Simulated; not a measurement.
**SrO: the effect of functional**

The system is SrO.

```xyz
4
Lattice="3.4808 0.0000 0.0000 -1.7404 3.0144 0.0000 0.0000 0.0000 6.0904" Properties=species:S:1:pos:R:3 pbc="T T T"
Sr    1.7404    1.0048    4.5678
Sr    0.0000    2.0096    1.5226
O     0.0000    0.0000    3.0452
O     0.0000    0.0000    0.0000
```

Measurements of this composition are mostly on another form, of space group No. 225.

The cell isn't the ideal one: volume scaled by 0.94.

Alike in all runs:

- Program: an electronic-structure code
- Task: single point
- Potentials or basis: all-electron LAPW, scalar-relativistic
- Cutoff: 207 eV (chosen from the basis error)
- Basis error allowed: 0.002 eV/atom
- k mesh: 9 × 9 × 5
- Occupations: fermi-dirac, width 0.05 eV
- Spin: no spin polarisation

| functional | gap on the mesh (eV) | pressure (GPa) |
| --- | --- | --- |
| LDA | ? | ? |
| PBEsol | 3.03 | 3.3 |
| r2SCAN | 3.58 | 5.8 |

Problem. What does the run with functional LDA give?

Solution. gap on the mesh 2.97 eV; pressure -0.2 GPa.

Caveats: an odd mesh through Γ misses points on the zone boundary, where band edges often lie.

Runs at the PBE level aren't shown here.

Wall-clock times with 4 atoms in the input: PBEsol single point, 13 s; LDA single point, 14 s; r2SCAN single point, 15 s. They ran on 2 threads of Intel Xeon at 2.7 GHz. Each time covers all that its run computed. The hosts were shared with other jobs. The program was a development build.
